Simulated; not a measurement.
Set up this calculation, as the native input.

* Task: band structure
* Functional: revPBE
* Potentials or basis: built-in PAW
* Cutoff: 420 eV (not typed: the program's choice for these potentials)
* k mesh: 10 × 10 × 10
* Occupations: fermi-dirac, width 0.05 eV
* Spin: no spin polarisation
* Path: [["G", "X", "W", "K", "G", "L", "U", "W", "L", "K"], ["U", "X"]]
* Points for each segment of the path: 14

The system is NbC (Niobocarbide).

```xyz
2
Lattice="0.0000 2.2346 2.2346 2.2346 0.0000 2.2346 2.2346 2.2346 0.0000" Properties=species:S:1:pos:R:3 pbc="T T T"
Nb    0.0000    0.0000    0.0000
C     2.2346    2.2346    2.2346
```

These files were run (other wordings do the same):

input.yaml

```yaml
crystal:
  lattice:
    - [0.0, 2.23455, 2.23455]
    - [2.23455, 0.0, 2.23455]
    - [2.23455, 2.23455, 0.0]
  atoms:
    - { symbol: Nb, position: [0.0, 0.0, 0.0] }
    - { symbol: C, position: [0.5, 0.5, 0.5] }
hamiltonian:
  xc: revpbe
  pseudopotentials: { kind: paw }
kpoints:
  mp_grid: { grid: [10, 10, 10] }
  band_path:
    path:
      - [[0.0, 0.0, 0.0], [0.5, 0.0, 0.5], [0.5, 0.25, 0.75], [0.375, 0.375, 0.75], [0.0, 0.0, 0.0], [0.5, 0.5, 0.5], [0.625, 0.25, 0.625], [0.5, 0.25, 0.75], [0.5, 0.5, 0.5], [0.375, 0.375, 0.75]]
      - [[0.625, 0.25, 0.625], [0.5, 0.0, 0.5]]
    npoints: 14
scf:
  occupations: { method: fermi_dirac, width: 0.05 }
  n_extra_bands: 6
output:
  forces: true
  stress: true
  eigenvalues: true
  fatbands: false
  write_density: true
  write_potential: true
  elf: true
  volumetric_format: npy
```

Potentials or basis: built-in PAW.

Launch:

```console
$ dft run input.yaml --threads 2 --pin off --max-ram 5632MiB --backend cpu --events-out ev --progress --plain --runs-dir out
```

Results of the run:

The pressure is 5.9 GPa and the band gap on the k mesh is none (metal or under the smearing width).

Caveat: the PAW data sets come from PBE, with cores solved anew for the run's functional, which leaves a small shift of forces and pressure.

Wall time 1 s on 2 threads of Arm Neoverse V2, on a shared host, peak memory 0.29 GiB.
